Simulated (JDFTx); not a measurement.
# GaAs (F-43m) in JDFTx: relaxation of the atoms with LDA

Aim: the relaxation of the atoms of GaAs with LDA.

All numbers are computed with JDFTx 1.7.0 (patched build); they aren't measurements. Logs are shortened: lines on timing, memory, paths and dates and some standing lists are left out, and cuts for length are marked. The log counts tension as positive stress, the text compression.

**1. The undisturbed crystal**

Symmetry: F-43m, No. 216, cubic system. The conventional cell has a = 5.654 Å, b = 5.654 Å, c = 5.654 Å, α = 90.00°, β = 90.00°, γ = 90.00°. As (site symmetry -43m) is surrounded by 4 Ga at 2.45 Å. Ga (site symmetry -43m) is surrounded by 4 As at 2.45 Å.

**2. Relaxation of the atoms, LDA (relaxed cell strained by -0.01 in Voigt component 4)**

GaAs.in

```
lattice \
    0.0000000000     5.2915400027     5.2915400027 \
    5.2650823027    -0.0264577000     5.2915400027 \
    5.2650823027     5.2915400027    -0.0264577000
coords-type Lattice
ion As     0.7499998400     0.7499998400     0.7499998400 1
ion Ga     0.0000000000     0.0000000000     0.0000000000 1

ion-species pseudo/As.upf
ion-species pseudo/Ga.upf
elec-cutoff 40 320
elec-ex-corr lda-PW
kpoint-folding 5 5 5
elec-smearing Fermi 0.0018374661
elec-n-bands 21
electronic-SCF nIterations 100 energyDiffThreshold 1e-10
electronic-minimize nIterations 30 energyDiffThreshold 1e-7
forces-output-coords Cartesian
ionic-minimize nIterations 20 energyDiffThreshold 1e-8 knormThreshold 2e-5

dump-name run.$VAR
dump End Ecomponents EigStats BandEigs Kpoints Forces Stress
```

Potentials or basis: PseudoDojo-SR-LDA-0.4.1-standard.

On the command line:

```bash
> jdftx -c 1 -i GaAs.in -o GaAs.out
```

Output:

```text
*************** JDFTx 1.7.0 (patched build) ***************

Input parsed successfully to the following command list (including defaults):
[... the input with its defaults ...]

---------- Setting up symmetries ----------

Found 8 point-group symmetries of the bravais lattice
Found 4 space-group symmetries with basis
Applied RMS atom displacement 1.19135e-06 bohrs to make symmetries exact.

---------- Initializing the Grid ----------
R =
[            0      5.29154      5.29154  ]
[      5.26508   -0.0264577      5.29154  ]
[      5.26508      5.29154   -0.0264577  ]
unit cell volume = 296.323
G =
[  -0.593701   0.596684   0.596684  ]
[   0.593701  -0.590747   0.590747  ]
[   0.593701   0.590747  -0.590747  ]
Minimum fftbox size, Smin = [  60  64  64  ]
Chosen fftbox size, S = [  64  64  64  ]

---------- Initializing tighter grid for wavefunction operations ----------
R =
[            0      5.29154      5.29154  ]
[      5.26508   -0.0264577      5.29154  ]
[      5.26508      5.29154   -0.0264577  ]
unit cell volume = 296.323
G =
[  -0.593701   0.596684   0.596684  ]
[   0.593701  -0.590747   0.590747  ]
[   0.593701   0.590747  -0.590747  ]
Minimum fftbox size, Smin = [  44  44  44  ]
Chosen fftbox size, S = [  48  48  48  ]

---------- Exchange Correlation functional ----------
Initalized Slater LDA exchange.
Initalized Perdew-Wang LDA correlation.

---------- Setting up pseudopotentials ----------
Width of ionic core gaussian charges (only for fluid interactions / plotting) set to 0

Reading pseudopotential file 'pseudo/As.upf':
  'As' pseudopotential, 'SLA  PW   NOGX NOGC' functional
  Generated using ONCVPSP code by D. R. Hamann
  15 valence electrons, 3 orbitals, 6 projectors, 1001 radial grid points, with lMax = 2
    3D    l: 2   occupation: 10.0   eigenvalue: -1.502949
    4S    l: 0   occupation:  2.0   eigenvalue: -0.540203
    4P    l: 1   occupation:  3.0   eigenvalue: -0.196304
  Core radius for overlap checks: 1.74 bohrs.

Reading pseudopotential file 'pseudo/Ga.upf':
  'Ga' pseudopotential, 'SLA  PW   NOGX NOGC' functional
  Generated using ONCVPSP code by D. R. Hamann
  13 valence electrons, 3 orbitals, 6 projectors, 1001 radial grid points, with lMax = 2
    3D    l: 2   occupation: 10.0   eigenvalue: -0.713198
    4S    l: 0   occupation:  2.0   eigenvalue: -0.337001
    4P    l: 1   occupation:  1.0   eigenvalue: -0.100440
  Core radius for overlap checks: 1.84 bohrs.

Initialized 2 species with 2 total atoms.

Folded 1 k-points by 5x5x5 to 125 k-points.

---------- Setting up k-points, bands, fillings ----------
Adding inversion symmetry to k-mesh for non-inversion-symmetric unit cell.
Reduced to 27 k-points under symmetry.
Computing the number of bands and number of electrons
Calculating initial fillings.
nElectrons:  28.000000   nBands: 21   nStates: 27

----- Setting up reduced wavefunction bases (one per k-point) -----
average nbasis = 3580.600 , ideal nbasis = 3580.547

---------- Setting up ewald sum ----------
Optimum gaussian width for ewald sums = 2.402642 bohr.
Real space sum over 1331 unit cells with max indices [  5  5  5  ]
Reciprocal space sum over 2197 terms with max indices [  6  6  6  ]

---------- Allocating electronic variables ----------
Initializing wave functions:  linear combination of atomic orbitals
Note: number of bands (21) exceeds available atomic orbitals (18)
As pseudo-atom occupations:   s ( 2 )  p ( 3 )  d ( 10 )
Ga pseudo-atom occupations:   s ( 2 )  p ( 1 )  d ( 10 )
	FillingsUpdate:  mu: +0.347291647  nElectrons: 28.000000
LCAOMinimize: Iter:   0  F: -163.4935463129202446  |grad|_K:  1.253e-03  alpha:  1.000e+00
	FillingsUpdate:  mu: +0.340820769  nElectrons: 28.000000
LCAOMinimize: Iter:   1  F: -163.4982766247162260  |grad|_K:  3.264e-05  alpha:  4.947e-01  linmin: -1.424e-01  cgtest:  4.299e-01
LCAOMinimize: Encountered beta<0, resetting CG.
	FillingsUpdate:  mu: +0.340832276  nElectrons: 28.000000
LCAOMinimize: Iter:   2  F: -163.4982817229151806  |grad|_K:  8.674e-06  alpha:  8.023e-01  linmin: -1.247e-03  cgtest:  1.853e-02
	FillingsUpdate:  mu: +0.340884978  nElectrons: 28.000000
LCAOMinimize: Iter:   3  F: -163.4982819811397121  |grad|_K:  8.977e-07  alpha:  5.744e-01  linmin: -1.970e-05  cgtest: -4.699e-02
	FillingsUpdate:  mu: +0.340879963  nElectrons: 28.000000
LCAOMinimize: Iter:   4  F: -163.4982819854314187  |grad|_K:  5.610e-08  alpha:  8.944e-01  linmin: -8.288e-05  cgtest:  2.256e-03
LCAOMinimize: Converged (|Delta F|<1.000000e-06 for 2 iters).

-------- Electronic minimization -----------
Will mix electronic density at each iteration.
	FillingsUpdate:  mu: +0.340879963  nElectrons: 28.000000
	FillingsUpdate:  mu: +0.330208573  nElectrons: 28.000000
SCF: Cycle:  0   F: -163.537995774018668   dF: -3.971e-02   |Residual|: 4.820e-02   |deigs|: 1.751e-01
	FillingsUpdate:  mu: +0.332747037  nElectrons: 28.000000
SCF: Cycle:  1   F: -163.539004172376565   dF: -1.008e-03   |Residual|: 2.621e-02   |deigs|: 6.081e-03
	FillingsUpdate:  mu: +0.336776249  nElectrons: 28.000000
SCF: Cycle:  2   F: -163.539232418198310   dF: -2.282e-04   |Residual|: 4.093e-03   |deigs|: 4.006e-03
	FillingsUpdate:  mu: +0.337163638  nElectrons: 28.000000
SCF: Cycle:  3   F: -163.539238149448352   dF: -5.731e-06   |Residual|: 1.583e-03   |deigs|: 9.722e-04
	FillingsUpdate:  mu: +0.337590075  nElectrons: 28.000000
SCF: Cycle:  4   F: -163.539239540271012   dF: -1.391e-06   |Residual|: 5.336e-04   |deigs|: 5.180e-04
	FillingsUpdate:  mu: +0.337534388  nElectrons: 28.000000
SCF: Cycle:  5   F: -163.539239686937123   dF: -1.467e-07   |Residual|: 1.688e-04   |deigs|: 1.345e-04
	FillingsUpdate:  mu: +0.337574211  nElectrons: 28.000000
SCF: Cycle:  6   F: -163.539239733589000   dF: -4.665e-08   |Residual|: 3.245e-05   |deigs|: 5.613e-05
	FillingsUpdate:  mu: +0.337574484  nElectrons: 28.000000
SCF: Cycle:  7   F: -163.539239745403108   dF: -1.181e-08   |Residual|: 1.641e-05   |deigs|: 3.098e-05
	FillingsUpdate:  mu: +0.337578059  nElectrons: 28.000000
SCF: Cycle:  8   F: -163.539239750501793   dF: -5.099e-09   |Residual|: 5.070e-06   |deigs|: 7.821e-05
	FillingsUpdate:  mu: +0.337577314  nElectrons: 28.000000
SCF: Cycle:  9   F: -163.539239751875016   dF: -1.373e-09   |Residual|: 4.019e-06   |deigs|: 1.417e-05
	FillingsUpdate:  mu: +0.337577457  nElectrons: 28.000000
SCF: Cycle: 10   F: -163.539239752582375   dF: -7.074e-10   |Residual|: 1.632e-06   |deigs|: 8.752e-06
	FillingsUpdate:  mu: +0.337577355  nElectrons: 28.000000
SCF: Cycle: 11   F: -163.539239752742560   dF: -1.602e-10   |Residual|: 3.045e-07   |deigs|: 4.348e-06
	FillingsUpdate:  mu: +0.337577333  nElectrons: 28.000000
SCF: Cycle: 12   F: -163.539239752813103   dF: -7.054e-11   |Residual|: 2.585e-07   |deigs|: 5.351e-06
[... 19 lines left out ...]
# Energy components:
   Eewald =     -100.1206058092749061
       EH =       56.7818847200298862
     Eloc =     -144.7927188177094706
      Enl =      -88.8573526792021369
      Exc =      -43.9756651356796695
 Exc_core =       18.8206351937587399
       KE =      138.6045874341687920
-------------------------------------
     Etot =     -163.5392350939087294
       TS =        0.0000046589240256
-------------------------------------
        F =     -163.5392397528327422

IonicMinimize: Iter:   0  F: -163.539239752832742  |grad|_K:  8.287e-04

#--- Lowdin population analysis ---
# oxidation-state As +0.001
# oxidation-state Ga +0.036

-------- Electronic minimization -----------
Will mix electronic density at each iteration.
	FillingsUpdate:  mu: +0.337577309  nElectrons: 28.000000
	FillingsUpdate:  mu: +0.337601173  nElectrons: 28.000000
SCF: Cycle:  0   F: -163.539243366374677   dF: -9.060e-07   |Residual|: 1.852e-04   |deigs|: 2.526e-06
	FillingsUpdate:  mu: +0.337598863  nElectrons: 28.000000
SCF: Cycle:  1   F: -163.539243445757251   dF: -7.938e-08   |Residual|: 8.538e-05   |deigs|: 4.584e-06
	FillingsUpdate:  mu: +0.337597332  nElectrons: 28.000000
SCF: Cycle:  2   F: -163.539243459538085   dF: -1.378e-08   |Residual|: 3.236e-05   |deigs|: 2.900e-06
	FillingsUpdate:  mu: +0.337596889  nElectrons: 28.000000
SCF: Cycle:  3   F: -163.539243461701801   dF: -2.164e-09   |Residual|: 6.576e-06   |deigs|: 9.500e-07
	FillingsUpdate:  mu: +0.337596890  nElectrons: 28.000000
SCF: Cycle:  4   F: -163.539243462338732   dF: -6.369e-10   |Residual|: 3.009e-06   |deigs|: 5.554e-07
	FillingsUpdate:  mu: +0.337596893  nElectrons: 28.000000
SCF: Cycle:  5   F: -163.539243462506192   dF: -1.675e-10   |Residual|: 6.513e-07   |deigs|: 4.342e-07
	FillingsUpdate:  mu: +0.337596892  nElectrons: 28.000000
SCF: Cycle:  6   F: -163.539243462581055   dF: -7.486e-11   |Residual|: 2.827e-07   |deigs|: 3.094e-07
	FillingsUpdate:  mu: +0.337596893  nElectrons: 28.000000
SCF: Cycle:  7   F: -163.539243462595579   dF: -1.452e-11   |Residual|: 1.255e-07   |deigs|: 2.710e-07
SCF: Converged (|Delta E|<1.000000e-10 for 2 iters).
[... 16 lines left out ...]
# Energy components:
   Eewald =     -100.1210971621220835
       EH =       56.7814399118017619
     Eloc =     -144.7917728146780973
      Enl =      -88.8573784525473940
      Exc =      -43.9756575539873964
 Exc_core =       18.8206351934866305
       KE =      138.6045921153144604
-------------------------------------
     Etot =     -163.5392387627321114
       TS =        0.0000046998634532
-------------------------------------
        F =     -163.5392434625955786

IonicMinimize: Iter:   1  F: -163.539243462595579  |grad|_K:  6.630e-04  alpha:  1.000e+00  linmin: -1.000e+00

#--- Lowdin population analysis ---
# oxidation-state As +0.001
# oxidation-state Ga +0.036

-------- Electronic minimization -----------
Will mix electronic density at each iteration.
	FillingsUpdate:  mu: +0.337596893  nElectrons: 28.000000
	FillingsUpdate:  mu: +0.337754202  nElectrons: 28.000000
SCF: Cycle:  0   F: -163.539249120380276   dF: -1.507e-05   |Residual|: 7.447e-04   |deigs|: 3.204e-05
	FillingsUpdate:  mu: +0.337737976  nElectrons: 28.000000
SCF: Cycle:  1   F: -163.539249906025248   dF: -7.856e-07   |Residual|: 3.589e-04   |deigs|: 1.830e-05
	FillingsUpdate:  mu: +0.337726724  nElectrons: 28.000000
SCF: Cycle:  2   F: -163.539250061910366   dF: -1.559e-07   |Residual|: 1.170e-04   |deigs|: 1.169e-05
	FillingsUpdate:  mu: +0.337724284  nElectrons: 28.000000
SCF: Cycle:  3   F: -163.539250078788569   dF: -1.688e-08   |Residual|: 2.289e-05   |deigs|: 2.038e-06
	FillingsUpdate:  mu: +0.337723689  nElectrons: 28.000000
SCF: Cycle:  4   F: -163.539250083846042   dF: -5.057e-09   |Residual|: 1.177e-05   |deigs|: 5.182e-07
	FillingsUpdate:  mu: +0.337723814  nElectrons: 28.000000
SCF: Cycle:  5   F: -163.539250085275853   dF: -1.430e-09   |Residual|: 4.320e-06   |deigs|: 1.834e-07
	FillingsUpdate:  mu: +0.337723880  nElectrons: 28.000000
SCF: Cycle:  6   F: -163.539250085893428   dF: -6.176e-10   |Residual|: 1.134e-06   |deigs|: 2.443e-07
	FillingsUpdate:  mu: +0.337723883  nElectrons: 28.000000
SCF: Cycle:  7   F: -163.539250086048867   dF: -1.554e-10   |Residual|: 6.186e-07   |deigs|: 1.072e-07
	FillingsUpdate:  mu: +0.337723902  nElectrons: 28.000000
SCF: Cycle:  8   F: -163.539250086133222   dF: -8.436e-11   |Residual|: 2.938e-07   |deigs|: 2.548e-07
	FillingsUpdate:  mu: +0.337723908  nElectrons: 28.000000
SCF: Cycle:  9   F: -163.539250086151043   dF: -1.782e-11   |Residual|: 1.283e-07   |deigs|: 1.164e-07
SCF: Converged (|Delta E|<1.000000e-10 for 2 iters).
[... 16 lines left out ...]
# Energy components:
   Eewald =     -100.1228354986812974
       EH =       56.7798381354493173
     Eloc =     -144.7883963739641331
      Enl =      -88.8574591096723907
      Exc =      -43.9756299852522545
 Exc_core =       18.8206351870489179
       KE =      138.6046025131140027
-------------------------------------
     Etot =     -163.5392451319578413
       TS =        0.0000049541932121
-------------------------------------
        F =     -163.5392500861510428

IonicMinimize: Iter:   2  F: -163.539250086151043  |grad|_K:  2.611e-06  alpha:  1.000e+00  linmin: -9.971e-01
IonicMinimize: Converged (|grad|_K<2.000000e-05).

#--- Lowdin population analysis ---
# oxidation-state As +0.001
# oxidation-state Ga +0.036

Dumping 'run.eigStats' ...
	eMin: -0.971200 at state 20 ( [ +0.400000 +0.000000 +0.400000 ] spin 0 )
	HOMO: +0.329094 at state 0 ( [ +0.000000 +0.000000 +0.000000 ] spin 0 )
	mu  : +0.337724
	LUMO: +0.345429 at state 0 ( [ +0.000000 +0.000000 +0.000000 ] spin 0 )
	eMax: +0.843409 at state 26 ( [ +0.400000 -0.400000 -0.200000 ] spin 0 )
	HOMO-LUMO gap: +0.016335
	Optical gap  : +0.016335 at state 0 ( [ +0.000000 +0.000000 +0.000000 ] spin 0 )
Done!
```

Run time: 2.6 min. Hardware: 1 thread of Intel Xeon Platinum 8488C (Sapphire Rapids), shared host; peak memory 0.15 GiB.

Results:

| Quantity | Value |
| --- | --- |
| Free energy | -4450.1297 eV |
| Energy gained by relaxing | 0.1 meV/atom |
| Ionic steps | 3 |
| Pressure after relaxing | -0.1 GPa |
| Band gap on the k mesh | 0.44 eV, direct |

Stress tensor (GPa, compression positive):
```
-0.10  0.00  0.00
 0.00 -0.09  0.58
 0.00  0.58 -0.09
```

Step by step:
| step | energy change (eV) | largest force (eV/Å) | pressure (GPa) |
| --- | --- | --- | --- |
| 1 | 0.0000 | 0.0738 | -0.08 |
| 2 | -0.0001 | 0.0591 | -0.09 |
| 3 | -0.0003 | 0.0003 | -0.09 |

Final structure:
```yaml
crystal:
  lattice:
    - [0.00000, 2.78616, 2.78616]
    - [2.80016, -0.01400, 2.80016]
    - [2.80016, 2.80016, -0.01400]
  atoms:
    - { symbol: As, position: [0.75068, 0.74932, 0.74932] }
    - { symbol: Ga, position: [0.99932, 0.00068, 0.00068] }
```

Levels at points of the mesh, in eV from the valence-band top:
```csv
k point,band 10,band 11,band 12,band 13,band 14,band 15,band 16,band 17
"(0.00, 0.00, 0.00)",-14.94,-13.04,-0.08,-0.04,0.00,0.44,3.59,3.65
```

Caveat: the k mesh is coarse; an odd mesh through Γ misses points on the zone boundary, where band edges often lie.

**3. The reference run**

An earlier run on the cell as given: functional PBE; potentials or basis PseudoDojo-SR-PBE-0.5-standard; cutoff 1143 eV; density cutoff 4572 eV; k mesh 8 × 8 × 8; occupations fermi-dirac, width 0.05 eV; no spin polarisation.

- Pressure: 3.4 GPa
- Band gap on the k mesh: 0.52 eV, direct
